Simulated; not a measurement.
# (Cd,Hg) mixing in the structure of CdTe

These are results of an electronic-structure code, DFT PBE, scalar-relativistic, plane waves, PAW, not measurements. Settings: 420 eV cutoff, 6×6×6 k-mesh, Gaussian smearing of 0.10 eV, no spin polarisation.

The relaxed crystal:

```yaml
crystal:
  lattice:
    - [6.61926, 3.30963, -3.30963]
    - [3.30963, 6.61926, 3.30963]
    - [6.61926, -3.30963, 3.30963]
  atoms:
    - { symbol: Cd, position: [0.50000, 0.00000, 0.50000] }
    - { symbol: Cd, position: [0.83333, 0.33333, 0.50000] }
    - { symbol: Cd, position: [0.00000, 0.00000, 0.00000] }
    - { symbol: Cd, position: [0.33333, 0.33333, 0.00000] }
    - { symbol: Cd, position: [0.66667, 0.66667, 0.00000] }
    - { symbol: Cd, position: [0.16667, 0.66667, 0.50000] }
    - { symbol: Te, position: [0.45833, 0.33333, 0.62500] }
    - { symbol: Te, position: [0.79167, 0.66667, 0.62500] }
    - { symbol: Te, position: [0.95833, 0.33333, 0.12500] }
    - { symbol: Te, position: [0.29167, 0.66667, 0.12500] }
    - { symbol: Te, position: [0.62500, 0.00000, 0.12500] }
    - { symbol: Te, position: [0.12500, 0.00000, 0.62500] }
```

Hg takes some of the 6 Cd sites (atoms counted from 1 in the order above); cell and atoms are relaxed within the symmetry of each ordered start. The mixing energy is per mixed site over the two end members in this structure and cell, which needn't be the stable phases, so a gain doesn't show that the mixture is stable. These are small ordered cells, not random alloys. Gaps are Kohn–Sham gaps, read on the k-mesh where the zone wasn't searched.

Spin-orbit coupling is left out, which matters for the bands and energies of heavy elements.

Question: Give the relaxed cell with Hg on sites 2.

Answer:
```yaml
crystal:
  lattice:
    - [6.62403, 3.31191, -3.31191]
    - [3.31202, 6.62390, 3.31198]
    - [6.62387, -3.31176, 3.31176]
  atoms:
    - { symbol: Cd, position: [0.50007, 0.00005, 0.49966] }
    - { symbol: Hg, position: [0.83337, 0.33333, 0.49989] }
    - { symbol: Cd, position: [0.99999, 0.99961, 0.00025] }
    - { symbol: Cd, position: [0.33353, 0.33333, 0.00031] }
    - { symbol: Cd, position: [0.66627, 0.66705, 0.00025] }
    - { symbol: Cd, position: [0.16678, 0.66662, 0.49966] }
    - { symbol: Te, position: [0.45697, 0.33333, 0.62552] }
    - { symbol: Te, position: [0.79146, 0.66792, 0.62544] }
    - { symbol: Te, position: [0.95874, 0.33333, 0.12347] }
    - { symbol: Te, position: [0.29179, 0.66654, 0.12505] }
    - { symbol: Te, position: [0.62500, 0.00012, 0.12505] }
    - { symbol: Te, position: [0.12605, 0.99875, 0.62544] }
```
Mixing energy 4.2 meV/site, space group Cm (8).

Cost: 6 runs of about 72 core-minutes in all, on Intel Xeon 6975P-C (Granite Rapids) (shared hosts).